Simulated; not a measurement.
## Orderings of CuAu on the fcc lattice

Theory: DFT PBE, scalar-relativistic, plane waves, PAW. Settings: cutoff 420 eV, Γ-centred meshes spaced at most about 0.3 Å⁻¹, and about 0.25 Å⁻¹ or finer for metals (2π included), Gaussian smearing. No spin polarisation.

These are static total energies at zero pressure. Each row is a relaxed arrangement of Cu and Au on shared sites of the fcc type. The column n gives the unlike atoms among the 12 nearest shared sites, averaged over those sites; energies count from the lowest row.

```csv
row,space group,source,atoms,n (of 12),V (Å³/atom),gap on mesh (eV),ΔE (meV/atom)
1,R-3m (No. 166),Materials Project,2,6.00,15.31,0,70
2,P4/mmm (No. 123),COD,2,8.00,15.00,0,0
3,Imma (No. 74),COD,20,8.00,15.01,0,?
```

The cell of row 3:

```
Cu Au
1.0
    -1.83538    2.01528   20.28613
     1.83538   -2.01528   20.28613
     1.83538    2.01528  -20.28613
Cu Au
10 10
Direct
  0.07517 0.32517 0.75000
  0.92483 0.67483 0.25000
  0.47651 0.72651 0.75000
  0.52349 0.27349 0.25000
  0.37474 0.62474 0.75000
  0.62526 0.37526 0.25000
  0.27491 0.52490 0.75000
  0.72510 0.47509 0.25000
  0.17507 0.42507 0.75000
  0.82493 0.57493 0.25000
  0.67527 0.92527 0.75000
  0.32473 0.07473 0.25000
  0.57552 0.82552 0.75000
  0.42448 0.17448 0.25000
  0.87465 0.12465 0.75000
  0.12535 0.87535 0.25000
  0.77494 0.02494 0.75000
  0.22506 0.97506 0.25000
  0.97375 0.22375 0.75000
  0.02625 0.77625 0.25000
```

Problem. Estimate the missing energy, and say where the row ranks.

Solution. 5 meV/atom, level, within the noise, with row 2 and below row 1. The energy falls with n on the whole, though n alone doesn't fix it. Row 3: Around Cu on its first site lie 8 Au at 2.70–2.74 Å and 4 Cu at 2.86–2.91 Å; around Cu on its second site lie 2 Cu at 2.65 Å, 8 Au at 2.73–2.85 Å and 2 Cu at 2.91 Å; Cu on its third site has 8 Au at 2.73–2.74 Å and 4 Cu at 2.85–2.86 Å; around Au on its first site lie 8 Cu at 2.73–2.74 Å and 4 Au at 2.85–2.86 Å; 6 more sites not described.

For metals, differences of a few meV/atom aren't resolved. These runs have no spin–orbit coupling, which can matter for Au. The one arrangement computed on the bcc type lies 10 meV/atom higher than the lowest row. Only small cells were tried; in real samples the shared sites are often disordered. The lowest form is a structure that the Crystallography Open Database (COD) lists. Another listed form, in Imma, lies only 5 meV/atom higher, within the functional's error. Some candidate types were left out of the draw beforehand, so a known form may be missing.
